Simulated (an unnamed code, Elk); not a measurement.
## InP: Kohn–Sham core eigenvalues

```
In P
1.0
     0.00000    2.93050    2.93050
     2.93050    0.00000    2.93050
     2.93050    2.93050    0.00000
In P
1 1
Direct
  0.00000 0.00000 0.00000
  0.75000 0.75000 0.75000
```

Atoms are numbered in the order listed.

The cell is COD entry 1010146, as deposited and not checked against the literature; nothing was relaxed. It is an old determination, and later ones may differ.

All numbers below come from DFT, PBE, all-electron APW+lo, Dirac cores, scalar-relativistic bands (Elk 11.2.3 with local patches).

Numerical set-up: a Γ-centred 10×10×10 k mesh, Fermi–Dirac smearing of 0.0816 eV, R·Kmax = 8 on the mean sphere radius, lmax = 10, no spin polarisation; Elk's stock basis has no local orbital for empty d or f shells, so empty levels can lie too high; the unnamed code's LAPW agrees with Elk's plain run of this crystal within 0.15 eV in the gap (where the two part, Elk's levels and gaps are left out).

Levels are Kohn–Sham eigenvalues in eV below the valence-band top. Cores are solved by the Dirac equation on point nuclei, without Breit or QED terms; the bands are scalar-relativistic. These are initial-state values: measured binding energies are usually larger (except deep s levels of the heaviest atoms), while splittings and shifts carry over better.

In1 (sphere radius 2.39 bohr, 46.95 e inside): 1s 27732.7, 2s 4147.4, 2p1/2 3867.3, 2p3/2 3656.4, 3s 783.33, 3p1/2 670.32, 3p3/2 632.22, 3d3/2 432.40, 3d5/2 424.60, 4s 114.97
P2 (sphere radius 2.02 bohr, 12.82 e inside): 1s 2077.4, 2s 167.62, 2p1/2 118.71, 2p3/2 117.80

Task: What are the spin–orbit splittings of the core shells of P2?

Result: 2p 0.9 eV.

Shifts from these values (positive: deeper below the valence-band top) under changes of the run:

```tsv
change	In1 1s (eV)	In1 4s (eV)	P2 1s (eV)	P2 2p3/2 (eV)
functional PBEsol	-14.86	-0.15	-3.79	-0.07
functional LDA	-33.31	-0.32	-8.12	-0.01
volume scaled by 1.05	-0.03	-0.05	+0.03	-0.01
```

Wall times with 2 atoms in the input: unnamed code, 30 s, on one thread (processor not recorded). Time covers all that its run computed. The unnamed code was a development build.
